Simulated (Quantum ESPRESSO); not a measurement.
# CuCl2 under changes of volume

One of the cells (46.505 Å³/atom); the others are scaled copies at fixed shape and fractional positions:

```
Cu Cl
1.0
    -2.25486    2.25486    6.85990
     2.25486   -2.25486    6.85990
     2.25486    2.25486   -6.85990
Cu Cl
1 2
Direct
  0.00000 0.00000 0.00000
  0.00000 0.50000 0.50000
  0.50000 0.00000 0.50000
```

Measurements of this composition are mostly on another form, of space group No. 12.

| Quantity | Value |
| --- | --- |
| Program | Quantum ESPRESSO 7.5 |
| Functional | PBEsol |
| Potentials or basis | GBRV 1.5 PBEsol |
| Cutoff | 762 eV |
| Density cutoff | 6095 eV |
| k mesh | 8 × 8 × 8 |
| Occupations | fermi-dirac, width 0.05 eV |
| Spin | no spin polarisation |

```csv
volume (Å³/atom),energy over the lowest point (meV/atom),pressure (GPa)
43.714,2.07,0.6
44.644,0.00,0.0
45.574,1.00,-0.5
46.505,4.74,-0.9
47.435,10.88,-1.3
48.365,?,?
49.295,29.35,-1.9
```

**Question.** What does the run at 48.365 Å³/atom give?

**Answer.** Energy over the lowest point 19.17 meV/atom; pressure -1.6 GPa.

Worked out: A Birch-Murnaghan fit of order 3 (a polynomial in V^(-2/3)) to the other rows has its minimum at 44.79 Å³/atom with B0 = V·E''(V) = 25 GPa and B' = 4.8 at fixed shape and positions, which overstates the stiffness. It gives 19.17 meV/atom at 48.365 Å³/atom, against the run's 19.17, and -dE/dV = -1.6 GPa, against -1.6.

Energies are extrapolated to zero smearing.

Caveats: an odd number of electrons without spin polarisation forces a metal; a magnetic or distorted state may lie lower; the run has no spin polarisation.

Cost: 7 timed runs behind this (PBEsol single point; inputs of 3 atoms) needed 4 to 4.5 min of wall time each (median 4.4 min), on 2 MPI ranks of Arm Neoverse V2. Launch command: `OMP_NUM_THREADS=1 mpirun -n 2 pw.x -nk 2 -in pw.in > pw.out`. The hosts were shared with other jobs.
